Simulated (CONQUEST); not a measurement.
Crystal: Mo2C.

```
Mo C
1.0
     4.73500    0.00000    0.00000
     0.00000    5.21000    0.00000
     0.00000    0.00000    6.02500
Mo C
8 4
Direct
  0.24500 0.58300 0.12500
  0.25500 0.08300 0.37500
  0.74500 0.41700 0.37500
  0.75500 0.91700 0.12500
  0.75500 0.41700 0.87500
  0.74500 0.91700 0.62500
  0.25500 0.58300 0.62500
  0.24500 0.08300 0.87500
  0.50000 0.25000 0.12500
  0.00000 0.75000 0.37500
  0.50000 0.75000 0.87500
  0.00000 0.25000 0.62500
```

| Property | Result |
| --- | --- |
| Program | CONQUEST 1.3 |
| Task | single point |
| Functional | PBE |
| Potentials or basis | PseudoDojo NC PBE, DZP, grid cutoff 120 Ha |
| k mesh | 6 × 5 × 5 |
| Occupations | fermi-dirac, width 0.05 eV |
| Spin | no spin polarisation |

On this cell: pressure 7.4 GPa; largest force 0.524 eV/Å; band gap on the k mesh none (metal or under the smearing width).

The same run follows on a disturbed copy (atoms moved at random, drawn with an rms of 0.05 Å):

```
Mo C
1.0
     4.73500    0.00000    0.00000
     0.00000    5.21000    0.00000
     0.00000    0.00000    6.02500
Mo C
8 4
Direct
  0.24266 0.58170 0.12481
  0.25442 0.07638 0.37697
  0.74626 0.41525 0.37557
  0.74979 0.91636 0.12297
  0.75691 0.41181 0.87932
  0.73308 0.92206 0.62474
  0.25271 0.57718 0.62932
  0.24068 0.08379 0.87562
  0.49787 0.24730 0.12381
  0.99533 0.74635 0.37868
  0.49917 0.74575 0.87341
  0.00395 0.25065 0.62059
```

Problem. What changes?

Solution. The energy (extrapolated to zero smearing) moves by +3.0 meV/atom; pressure 7.3 GPa; largest force 1.049 eV/Å; band gap on the k mesh none (metal or under the smearing width).

Forces on the atoms (eV/Å):
```
Mo   0.190 -0.237 -0.354
Mo  -0.161 -0.171  0.107
Mo  -0.161  0.169  0.289
Mo   0.161 -0.086 -0.156
Mo  -0.265  0.384  0.074
Mo   0.863  0.000 -0.597
Mo  -0.111  0.349 -0.803
Mo   0.254 -0.530  0.455
C   -0.201  0.107 -0.068
C    0.026  0.261  0.317
C   -0.040  0.151  0.716
C   -0.565 -0.409  0.017
```

Stress tensor (GPa, compression positive):
```
 6.87  1.08 -0.01
 1.08  6.90 -0.19
-0.01 -0.19  8.08
```

Caveats: the basis of atomic orbitals isn't converged, which shifts pressures, moduli and gaps.

Of two timed runs behind this (PBE single point), the shorter needed 5.4 min of wall time and the longer 11 min, on one thread of AMD EPYC 7B13 (Zen 3). Launch command: `OMP_NUM_THREADS=1 Conquest`. The hosts were shared with other jobs.
